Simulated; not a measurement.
Crystal: FePbO3.

```xyz
5
Lattice="3.9475 0.0000 0.0000 0.0000 3.9475 0.0000 0.0000 0.0000 3.9475" Properties=species:S:1:pos:R:3 pbc="T T T"
Pb    0.0000    0.0000    0.0000
Fe    1.9738    1.9738    1.9738
O     0.0000    1.9738    1.9738
O     1.9738    0.0000    1.9738
O     1.9738    1.9738    0.0000
```

Measurements of this composition are mostly on another form, of space group No. 63.

Base run:

```yaml
Program: an electronic-structure code
Functional: PBEsol
Potentials_or_basis: built-in PAW
Cutoff: "420 eV (not typed: the program's choice for these potentials)"
k_mesh: 6 × 6 × 6
Occupations: fermi-dirac, width 0.05 eV
Spin: collinear spin, ferromagnetic start
Starting_moments: "[0.0, 1.5, 0.0, 0.0, 0.0] μB"
Fixed_moment: 1.5 μB
```

Its results: pressure -19.1 GPa; site moments Pb -0.02; Fe +1.45; O -0.02 μB.

Question: After a change of settings the same cell gave: pressure -13.0 GPa; site moments Pb +0.03; Fe +2.90; O +0.18 μB. Which change was it?
A. fixed moment from 1.5 μB to 4.5 μB; moments at the start from [0.0, 1.5, 0.0, 0.0, 0.0] to [0.0, 4.5, 0.0, 0.0, 0.0]
B. fixed moment from 1.5 μB to 3.8 μB; moments at the start from [0.0, 1.5, 0.0, 0.0, 0.0] to [0.0, 3.8, 0.0, 0.0, 0.0]
C. fixed moment from 1.5 μB to 6 μB; moments at the start from [0.0, 1.5, 0.0, 0.0, 0.0] to [0.0, 6.0, 0.0, 0.0, 0.0]
D. fixed moment from 1.5 μB to 2.2 μB; moments at the start from [0.0, 1.5, 0.0, 0.0, 0.0] to [0.0, 2.2, 0.0, 0.0, 0.0]

Answer: B.

Caveats: the total moment is fixed, so each spin has its own Fermi level; a cell with one magnetic atom can't hold antiferromagnetic order, which such compounds often take; the PAW data sets come from PBE, with cores solved anew for the run's functional, which leaves a small shift of forces and pressure; the thresholds are loose for stress.

Cost: 7 timed runs behind this (PBEsol single point; inputs of 5 atoms) took 3.5 to 5.4 s of wall time each (median 4.5 s), on 2 threads of Arm Neoverse V2. Launch command: `dft run input.yaml --threads 2 --pin off --max-ram 5632MiB --backend cpu --events-out ev --progress --plain --runs-dir out`. The hosts were shared, so the times are rough. The program was a development build.
